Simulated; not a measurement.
**Rb2PdC2: a single-point run**

The task is a single-point run on Rb2PdC2. The structure is shown as the input types it.

Computed with an electronic-structure code (density functional or hybrid calculation with the settings of its input, plane waves (as first typed), unless a step's input says otherwise).

### 1 The starting structure

Symmetry: P-3m1, No. 164, trigonal system. Conventional cell: a = 5.382 Å, b = 5.382 Å, c = 5.274 Å, α = 90.00°, β = 90.00°, γ = 120.00°. Rb (site symmetry 3m) is surrounded by 6 C at 3.15 to 3.58 Å and 3 Pd at 3.45 Å. Around Pd (site symmetry -3m) lie 2 C at 2.01 Å. C (site symmetry 3m) has 1 C at 1.26 Å as nearest neighbours.

As a file:

```cif
data_structure
_symmetry_space_group_name_H-M 'P-3m1'
_symmetry_Int_Tables_number 164
_cell_length_a 5.3820
_cell_length_b 5.3820
_cell_length_c 5.2740
_cell_angle_alpha 90.000
_cell_angle_beta 90.000
_cell_angle_gamma 120.000
_cell_volume 132.30
loop_
_atom_site_label
_atom_site_type_symbol
_atom_site_symmetry_multiplicity
_atom_site_Wyckoff_symbol
_atom_site_fract_x
_atom_site_fract_y
_atom_site_fract_z
_atom_site_occupancy
Rb1 Rb 2 d 0.33333 0.66667 0.28306 1
Pd1 Pd 1 a 0.00000 0.00000 0.00000 1
C1 C 2 c 0.00000 0.00000 0.61961 1
```

### 2 Input and run

File input.yaml:

```yaml
crystal:
  lattice:
    - [5.3819526269, 0.0, 0.0]
    - [-2.6909763134, 4.6609076969, 0.0]
    - [0.0, 0.0, 5.2739796968]
  atoms:
    - { symbol: Rb, position: [0.3333333333, 0.6666666667, 0.283057923] }
    - { symbol: Rb, position: [0.6666666667, 0.3333333333, 0.716942077] }
    - { symbol: Pd, position: [0.0, 0.0, 0.0] }
    - { symbol: C, position: [0.0, 0.0, 0.61961111] }
    - { symbol: C, position: [0.0, 0.0, 0.38038889] }
kpoints:
  mp_grid: { grid: [6, 6, 4] }
hamiltonian:
  xc: pbesol
scf:
  occupations: { method: fixed }
  n_extra_bands: 5
  convergence: { dr2_threshold: 0.01 }
  max_iter: 90
output:
  forces: true
  stress: true
  eigenvalues: true
```

Run with:

```bash
dft run input.yaml --threads 4 --pin off --max-ram 4608MiB --backend cpu --events-out ev --progress --plain --runs-dir out
```

What happens when this is run?

This run ends as converged, with warnings (force scf threshold loose, stress scf threshold loose). Its log warns: «scf.convergence.dr2_threshold = 1e-2 eV is looser than this run's default, which is 1e-7 eV or tighter. The error in the forces grows as the threshold's square root ...»

The suspect setting: scf.convergence.dr2_threshold is 0.01. The threshold is looser than the default, so the loop may stop short of self-consistency.

The test: delete scf.convergence.dr2_threshold (the default then holds).

Timing: of two timed runs behind this (inputs of 5 atoms), the shorter needed 2.3 s of wall time and the longer 3 s, on 4 threads of Arm Neoverse N1. Among them: PBEsol single point, 3 s. The hosts were shared, and the program was a development build.
